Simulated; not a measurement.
Field gradients of K3SiF7 from run to run

Cell of run 1: a Materials Project structure (computed, not necessarily an observed phase).

```cif
data_K3SiF7
_symmetry_space_group_name_H-M 'P4/mbm'
_symmetry_Int_Tables_number 127
_cell_length_a 7.6098
_cell_length_b 7.6098
_cell_length_c 5.5061
_cell_angle_alpha 90.000
_cell_angle_beta 90.000
_cell_angle_gamma 90.000
loop_
_atom_site_label
_atom_site_type_symbol
_atom_site_symmetry_multiplicity
_atom_site_Wyckoff_symbol
_atom_site_fract_x
_atom_site_fract_y
_atom_site_fract_z
K1 K 4 h 0.3076 0.8076 0.5000
K5 K 2 a 0.5000 0.5000 0.0000
Si Si 2 d 0.0000 0.5000 0.0000
F9 F 8 k 0.1104 0.6104 0.7800
F17 F 2 b 0.0000 0.0000 0.5000
F19 F 4 g 0.6573 0.1573 0.0000
```

One atom of each set is listed.

All runs are DFT with the program (plane waves and PAW, scalar-relativistic unless spin–orbit coupling is named, Γ-centred meshes, Fermi–Dirac smearing where given) in this cell.

Run 1: PBE, atoms as given; 420 eV, 3×3×4 k-points, smearing 0.02 eV.
Run 2: r2SCAN, atoms as given; 500 eV, 3×3×4 k-points, smearing 0.02 eV.
Run 3: PBE, atoms as given; 550 eV, 3×3×4 k-points, smearing 0.02 eV.

| run | K1 V_zz (η) | K5 V_zz (η) | F9 V_zz (η) | F17 V_zz (η) | F19 V_zz (η) |
| --- | --- | --- | --- | --- | --- |
| 1 | -0.21 (0.75) | -1.61 (0.00) | 11.38 (0.10) | 0.44 (0.00) | 10.41 (0.04) |
| 2 | -0.24 (0.95) | -1.76 (0.00) | 11.39 (0.11) | 0.39 (0.00) | 10.49 (0.05) |
| 3 | ? | ? | ? | ? | ? |

V_zz in 10²¹ V/m²; 5 of the 6 sets of like atoms are followed.

**Question.** Estimate the row of run 3.

**Answer.** K1: -0.21 (0.74); K5: -1.61 (0.00); F9: 11.43 (0.10); F17: 0.43 (0.00); F19: 10.45 (0.04). It lies nearest to run 1, from whose tensors on these sites it differs by 0.05 at most (largest principal value of the difference, on F9). Taken one at a time, the functional (r2SCAN with its higher cutoff) moves the tensors on these sites by up to 0.15 (largest principal value of the change, on K5), the cutoff by 0.05 (F9).

In runs 1, 3 the atoms aren't at the calculated equilibrium (largest force 0.32, 0.33 eV/Å).

Run times: 3 timed runs behind this (inputs of 22 atoms) needed 53 s to 1.9 min of wall time each, on one thread of Arm Neoverse N1. Launch command: `dft run input.yaml --threads 1 --pin off --max-ram 2560MiB --backend cpu --events-out ev --progress --plain --runs-dir out`. The hosts were shared with other jobs. The program was a development build.
